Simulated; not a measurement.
# Sn (Im-3m): notebook

One crystal, Sn, is run at these levels: LDA; tasks: single point, equation of state.

Program: an electronic-structure code. These are calculated values, not measurements. Logs are shortened: lines on timing, memory, paths and dates and some standing lists are left out, and cuts for length are marked.

## (1) The crystal as given

It takes space group Im-3m (No. 229, cubic). Conventional cell: a = 3.789 Å, b = 3.789 Å, c = 3.789 Å, α = 90.00°, β = 90.00°, γ = 90.00°. Around Sn (site symmetry m-3m) lie 8 Sn at 3.28 Å.

This isn't the form of Sn at room conditions, which is tetragonal (white tin).

## (2) Single point, LDA, 25.57 Å³/atom (volume scaled by 0.94)

input.yaml reads:

```yaml
crystal:
  lattice:
    - [-1.8559746029, 1.8559746029, 1.8559746029]
    - [1.8559746029, -1.8559746029, 1.8559746029]
    - [1.8559746029, 1.8559746029, -1.8559746029]
  atoms:
    - { symbol: Sn, position: [0.0, 0.0, 0.0] }
hamiltonian:
  xc: lda
  pseudopotentials: { kind: paw }
kpoints:
  mp_grid: { grid: [10, 10, 10] }
scf:
  occupations: { method: fermi_dirac, width: 0.05 }
output:
  forces: true
  stress: true
  eigenvalues: true
```

Potentials or basis: built-in PAW.

The run is started by

```console
$ dft run input.yaml --threads 2 --pin off --max-ram 5632MiB --backend cpu --events-out ev --progress --plain --runs-dir out
```

The log of the run:

```text
Warning: RAYON_NUM_THREADS=2 ignored (pool sized by the plan → 2); use --threads N
Engine: dft, aarch64-unknown-linux-gnu
Pseudopotentials: kind: paw
Pseudopotential: Sn, paw, valence charge 14, recommended cutoff 420 eV (normal), Sn.paw
Functional definition: SPW92
  exchange = slater_x
  correlation = pw_c
Crystal: 1 atoms, lattice volume = 25.573 Å³
Basis set: ecut = 420 eV, 531 PW (Γ)
Bands: 11, of which v1, the nominal top of the filled ones, is band 7 counted from 1 (6 counted from 0)
Symmetry: 48 space group operations
Space group: Im-3m (ITA 229), of the structure as read, at distance tolerance 2.9e-5 Å
k-points: 47 of 1000
Non-local potential: Sn, projectors of the file, l = 0: 2, l = 1: 2, l = 2: 2, l = 3: 2
PAW form: soft (Blöchl's): semilocal exchange-correlation on the pseudo side does not see the compensation charge
PAW frozen core: Sn, regenerated for the run's functional, and the local potential with it (the file was generated under x = pbe(κ = 0.804, μ = 0.2195149727645171), c = pbe(β = 0.06672455060314922))
PAW one-centre angular grid: Sn, 590 points (default); XC on 64 Gauss nodes
Initial density: superposition of atomic densities (neutral atoms: chi_scale 0, normalization atom), corrected by the library's trained network
Initial wavefunctions: pseudopotential atomic-orbital guess
Functional: x = slater, c = lda
SCF iter   1: F=—  HF=-5879.480526 eV  |F-HF|=—  |Δ(HF+E_count)|=         —  Δρ=6.59e-3  dr2=5.03e-3  ethr=1.77e-3  ⟨swp⟩=5.8  Hψ=3105  notcnv=0
preconditioner: auto → Kerker (q_TF=auto, 2.468 Å⁻¹)  [metal: Δε(μ)=0.042 eV  Ē_g=23.419 eV  σ=0.050 eV  W_gap=0.21  n_scr=12 (ndim 8)  ℏωp=27.5 eV  f_vac=0.000  D(μ)=0.82/eV (n_scr^D=12)]
SCF iter   2: F=—  HF=-5879.477888 eV  |F-HF|=—  |Δ(HF+E_count)|=   2.64e-3  Δρ=3.39e-3  dr2=1.39e-3  ethr=3.60e-5  ⟨swp⟩=2.0  Hψ=1062  notcnv=0  defer=1
SCF iter   3: F=—  HF=-5879.477402 eV  |F-HF|=—  |Δ(HF+E_count)|=   4.86e-4  Δρ=4.86e-4  dr2=8.14e-5  ethr=9.96e-6  ⟨swp⟩=2.0  Hψ=736  notcnv=0  defer=1
SCF iter   4: F=—  HF=-5879.477389 eV  |F-HF|=—  |Δ(HF+E_count)|=   1.35e-5  Δρ=3.32e-4  dr2=1.43e-5  ethr=5.81e-7  ⟨swp⟩=2.0  Hψ=837  notcnv=0  defer=1
SCF iter   5: F=—  HF=-5879.477373 eV  |F-HF|=—  |Δ(HF+E_count)|=   1.60e-5  Δρ=5.07e-5  dr2=9.22e-7  ethr=1.02e-7  ⟨swp⟩=2.0  Hψ=837  notcnv=0  defer=1
SCF iter   6: F=—  HF=-5879.477372 eV  |F-HF|=—  |Δ(HF+E_count)|=   9.84e-8  Δρ=3.93e-5  dr2=4.10e-7  ethr=6.58e-9  ⟨swp⟩=1.0  Hψ=506  notcnv=0  defer=1
SCF iter   7: F=-5879.477372 eV  HF=-5879.477372 eV  |F-HF|=9.26e-9  |Δ(HF+E_count)|=   2.45e-7  Δρ=5.58e-6  dr2=7.15e-9  ethr=7.14e-10  ⟨swp⟩=3.6  Hψ=2101  notcnv=0
SCF 1 converged in 7 iterations: F = -5879.477372 eV  dr2 = 7.15e-9
SCF converged after 7 iterations
Free energy (F): -5879.477372 eV
Harris-Foulkes:  -5879.477372 eV  (|F-HF|=9.26e-9)
Internal energy: -5879.470804 eV  (E = F + TS)
E sigma→0 (E₀):  -5879.474088 eV
Entropy (-TS):   -0.006568 eV (-6.568 meV/atom)
Fermi energy:    11.408223 eV
--- Per-component energies (eV) ---
  E_band       = -72.637627
  E_kinetic    = 187.998406
  E_local      = -785.676671  (includes V_loc(G=0)·N_el)
  E_nonlocal   = -28.266726
  E_hartree    = 502.818290
  E_xc         = -379.762444
  E_vxc        = -99.441825  (∫ρ·V_xc dr)
  E_paw        = -3993.485523  (= ΣΔE_a)
  E_vpaw       = -352.883560  (= ΣTr[D̂ρ^β])
  E_aug_tail   = -0.000000  (compensation charges beyond the density's cutoff)
  E_ewald      = -1383.521035
  E_core_change = 0.424898  (= ΣΔE_core)
  E_smearing   = -0.006568  (= −TS)
  E_closure    = -0.000000  (closes the sum)
  Σ components = -5879.477372   (vs F -5879.477372, Δ=0.00e0)
--- Forces (eV/Å), atoms counted from 1 ---
  atom   1  Sn    -0.00000000     0.00000000     0.00000000
  max |Σ_I F_I| component: 3.42e-30 eV/Å
--- Stress (GPa, compression-positive) ---
       -0.554579       0.000000       0.000000
        0.000000      -0.554579      -0.000000
        0.000000       0.000000      -0.554579
  P = ⅓ Tr σ = -0.5546 GPa (-5.546 kbar)
--- Band table (eV; the first three rows and the last of 47) ---
  k-point 0: bands = ["-10.0540", "-10.0540", "-10.0540", "-9.8850", "-9.8850", "-0.1334", "19.8345", "19.8345", "19.8345", "23.7789", "23.7789"]
  k-point 1: bands = ["-10.0595", "-10.0465", "-10.0288", "-9.8910", "-9.8856", "0.0957", "18.0130", "18.9902", "19.5119", "22.2820", "22.6291"]
  k-point 2: bands = ["-10.0737", "-10.0311", "-9.9622", "-9.9034", "-9.8873", "0.7850", "14.7070", "17.5328", "18.7020", "21.1545", "21.4794"]
  k-point 46: bands = ["-10.0830", "-10.0830", "-9.8082", "-9.8082", "-9.8082", "9.1352", "10.8807", "10.8807", "10.8807", "15.3975", "15.3975"]
```

Run time: 0.54 s. Hardware: 2 threads of Arm Neoverse V2, shared host; peak memory 0.26 GiB.

What came out:

```
Free energy            : -5879.4774 eV
Pressure               : -0.6 GPa
Band gap on the k mesh : none (metal or under the smearing width)
```

Caveat: the PAW data sets come from PBE, with cores solved anew for the run's functional, which leaves a small shift of forces and pressure.

## (3) Single point, LDA, 26.12 Å³/atom (volume scaled by 0.96)

input.yaml: that of step 2 with these lines changed.

```diff
@@ -2,5 +2,5 @@
   lattice:
-    - [-1.8559746029, 1.8559746029, 1.8559746029]
-    - [1.8559746029, -1.8559746029, 1.8559746029]
-    - [1.8559746029, 1.8559746029, -1.8559746029]
+    - [-1.8690452773, 1.8690452773, 1.8690452773]
+    - [1.8690452773, -1.8690452773, 1.8690452773]
+    - [1.8690452773, 1.8690452773, -1.8690452773]
   atoms:
```

Potentials or basis: built-in PAW.

The run is started by

```console
$ dft run input.yaml --threads 2 --pin off --max-ram 5632MiB --backend cpu --events-out ev --progress --plain --runs-dir out
```

Run time: 0.57 s. Hardware: 2 threads of Arm Neoverse V2, shared host; peak memory 0.26 GiB.

The run converged. Its results:

```yaml
Free_energy: -5879.4736 eV
Pressure: -1.6 GPa
Band_gap_on_the_k_mesh: none (metal or under the smearing width)
```

Caveat: the PAW data sets come from PBE, with cores solved anew for the run's functional, which leaves a small shift of forces and pressure.

## (4) Single point, LDA, 26.66 Å³/atom (volume scaled by 0.98)

input.yaml: that of step 3 with these lines changed.

```diff
@@ -2,5 +2,5 @@
   lattice:
-    - [-1.8690452773, 1.8690452773, 1.8690452773]
-    - [1.8690452773, -1.8690452773, 1.8690452773]
-    - [1.8690452773, 1.8690452773, -1.8690452773]
+    - [-1.881935652, 1.881935652, 1.881935652]
+    - [1.881935652, -1.881935652, 1.881935652]
+    - [1.881935652, 1.881935652, -1.881935652]
   atoms:
```

The run is started by

```console
$ dft run input.yaml --threads 2 --pin off --max-ram 5632MiB --backend cpu --events-out ev --progress --plain --runs-dir out
```

Run time: 0.53 s. Hardware: 2 threads of Arm Neoverse V2, shared host; peak memory 0.26 GiB.

Results (log left out):

```
Free energy            : -5879.4665 eV
Pressure               : -2.6 GPa
Band gap on the k mesh : none (metal or under the smearing width)
```

Caveat: the PAW data sets come from PBE, with cores solved anew for the run's functional, which leaves a small shift of forces and pressure.

## (5) Single point, LDA, 27.20 Å³/atom

input.yaml: that of step 4 with these lines changed.

```diff
@@ -2,5 +2,5 @@
   lattice:
-    - [-1.881935652, 1.881935652, 1.881935652]
-    - [1.881935652, -1.881935652, 1.881935652]
-    - [1.881935652, 1.881935652, -1.881935652]
+    - [-1.8946518192, 1.8946518192, 1.8946518192]
+    - [1.8946518192, -1.8946518192, 1.8946518192]
+    - [1.8946518192, 1.8946518192, -1.8946518192]
   atoms:
```

The run is started by

```console
$ dft run input.yaml --threads 2 --pin off --max-ram 5632MiB --backend cpu --events-out ev --progress --plain --runs-dir out
```

It took 0.55 s on 2 threads of Arm Neoverse V2, shared host; peak memory 0.26 GiB.

Results (log left out):

- Free energy: -5879.4563 eV
- Pressure: -3.4 GPa
- Band gap on the k mesh: none (metal or under the smearing width)

Caveat: the PAW data sets come from PBE, with cores solved anew for the run's functional, which leaves a small shift of forces and pressure.

## (6) Single point, LDA, 27.75 Å³/atom (volume scaled by 1.02)

input.yaml reads:

```yaml
crystal:
  lattice:
    - [-1.9071995479, 1.9071995479, 1.9071995479]
    - [1.9071995479, -1.9071995479, 1.9071995479]
    - [1.9071995479, 1.9071995479, -1.9071995479]
  atoms:
    - { symbol: Sn, position: [0.0, 0.0, 0.0] }
hamiltonian:
  xc: lda
  pseudopotentials: { kind: paw }
kpoints:
  mp_grid: { grid: [10, 10, 10] }
scf:
  occupations: { method: fermi_dirac, width: 0.05 }
output:
  forces: true
  stress: true
  eigenvalues: true
  write_density: true
  write_potential: true
  elf: true
  volumetric_format: npy
```

Potentials or basis: built-in PAW.

The run is started by

```console
$ dft run input.yaml --threads 2 --pin off --max-ram 5632MiB --backend cpu --events-out ev --progress --plain --runs-dir out
```

It took 0.7 s on 2 threads of Arm Neoverse V2, shared host; peak memory 0.27 GiB.

The run converged. Its results:

```yaml
Free_energy: -5879.4435 eV
Pressure: -4.1 GPa
Band_gap_on_the_k_mesh: none (metal or under the smearing width)
```

Caveat: the PAW data sets come from PBE, with cores solved anew for the run's functional, which leaves a small shift of forces and pressure.

## (7) Single point, LDA, 28.29 Å³/atom (volume scaled by 1.04)

input.yaml reads:

```yaml
crystal:
  lattice:
    - [-1.9195843076, 1.9195843076, 1.9195843076]
    - [1.9195843076, -1.9195843076, 1.9195843076]
    - [1.9195843076, 1.9195843076, -1.9195843076]
  atoms:
    - { symbol: Sn, position: [0.0, 0.0, 0.0] }
hamiltonian:
  xc: lda
  pseudopotentials: { kind: paw }
kpoints:
  mp_grid: { grid: [10, 10, 10] }
scf:
  occupations: { method: fermi_dirac, width: 0.05 }
output:
  forces: true
  stress: true
  eigenvalues: true
```

The run is started by

```console
$ dft run input.yaml --threads 2 --pin off --max-ram 5632MiB --backend cpu --events-out ev --progress --plain --runs-dir out
```

It took 0.59 s on 2 threads of Arm Neoverse V2, shared host; peak memory 0.26 GiB.

Results (log left out):

| Property | Result |
| --- | --- |
| Free energy | -5879.4283 eV |
| Pressure | -4.8 GPa |
| Band gap on the k mesh | none (metal or under the smearing width) |

Caveat: the PAW data sets come from PBE, with cores solved anew for the run's functional, which leaves a small shift of forces and pressure.

## (8) Single point, LDA, 28.84 Å³/atom (volume scaled by 1.06)

input.yaml: that of step 7 with these lines changed.

```diff
@@ -2,5 +2,5 @@
   lattice:
-    - [-1.9195843076, 1.9195843076, 1.9195843076]
-    - [1.9195843076, -1.9195843076, 1.9195843076]
-    - [1.9195843076, 1.9195843076, -1.9195843076]
+    - [-1.9318112889, 1.9318112889, 1.9318112889]
+    - [1.9318112889, -1.9318112889, 1.9318112889]
+    - [1.9318112889, 1.9318112889, -1.9318112889]
   atoms:
```

The run is started by

```console
$ dft run input.yaml --threads 2 --pin off --max-ram 5632MiB --backend cpu --events-out ev --progress --plain --runs-dir out
```

It took 0.63 s on 2 threads of Arm Neoverse V2, shared host; peak memory 0.26 GiB.

It converged, with:

```yaml
Free_energy: -5879.4111 eV
Pressure: -5.4 GPa
Band_gap_on_the_k_mesh: none (metal or under the smearing width)
```

Caveat: the PAW data sets come from PBE, with cores solved anew for the run's functional, which leaves a small shift of forces and pressure.

## (9) Equation of state, LDA

Potentials or basis: built-in PAW.

No new run: the results of the series are fitted here.

Results:

| Property | Result |
| --- | --- |
| Equilibrium volume | 25.31 Å³/atom (rough: see the caveat) |
| Bulk modulus | 56 GPa (rough) |

Energy against volume, from the lowest point:
| volume (Å³/atom) | energy (meV/atom) |
| --- | --- |
| 25.573 | 0.00 |
| 26.117 | 3.75 |
| 26.661 | 10.90 |
| 27.205 | 21.07 |
| 27.749 | 33.87 |
| 28.293 | 49.03 |
| 28.837 | 66.29 |

Caveat: the minimum lies near or beyond the end of the volumes run.
